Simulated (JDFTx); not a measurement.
ThP under changes of volume

One of the cells (25.187 Å³/atom); the others are scaled copies at fixed shape and fractional positions:

```xyz
2
Lattice="0.0000 2.9313 2.9313 2.9313 0.0000 2.9313 2.9313 2.9313 0.0000" Properties=species:S:1:pos:R:3 pbc="T T T"
Th    2.9313    2.9313    2.9313
P     0.0000    0.0000    0.0000
```

| Quantity | Value |
| --- | --- |
| Program | JDFTx 1.7.0 (patched build) |
| Functional | PBE |
| Potentials or basis | unnamed-code-NC-SR-PBE (Th) + PseudoDojo-SR-PBE-0.5-standard (P) |
| Cutoff | 952 eV |
| Density cutoff | 7619 eV |
| k mesh | 8 × 8 × 8 |
| Occupations | fermi-dirac, width 0.05 eV |
| Spin | no spin polarisation |

| volume (Å³/atom) | energy over the lowest point (meV/atom) | pressure (GPa) |
| --- | --- | --- |
| 23.705 | ? | ? |
| 24.199 | 13.31 | 4.7 |
| 24.693 | 2.92 | 2.1 |
| 25.187 | 0.00 | -0.2 |
| 25.681 | 3.82 | -2.3 |
| 26.175 | 13.71 | -4.1 |

Task: What does the run at 23.705 Å³/atom give?

Result: Energy over the lowest point 31.99 meV/atom; pressure 7.5 GPa.

Worked out: A Birch-Murnaghan fit of order 3 (a polynomial in V^(-2/3)) to the other rows has its minimum at 25.15 Å³/atom with B0 = V·E''(V) = 112 GPa and B' = 4.3. It gives 32.00 meV/atom at 23.705 Å³/atom, against the run's 31.99, and -dE/dV = 7.5 GPa, against 7.5.

Energies are extrapolated to zero smearing.

Timing: 6 timed runs behind this (PBE equation of state; inputs of 2 atoms) needed 2.3 to 3.5 min of wall time each (median 2.7 min), on one thread of Intel Xeon 6975P-C (Granite Rapids). Launch command: `jdftx -c 1 -i ThP.in -o ThP.out`. The hosts were shared, so the times are rough.
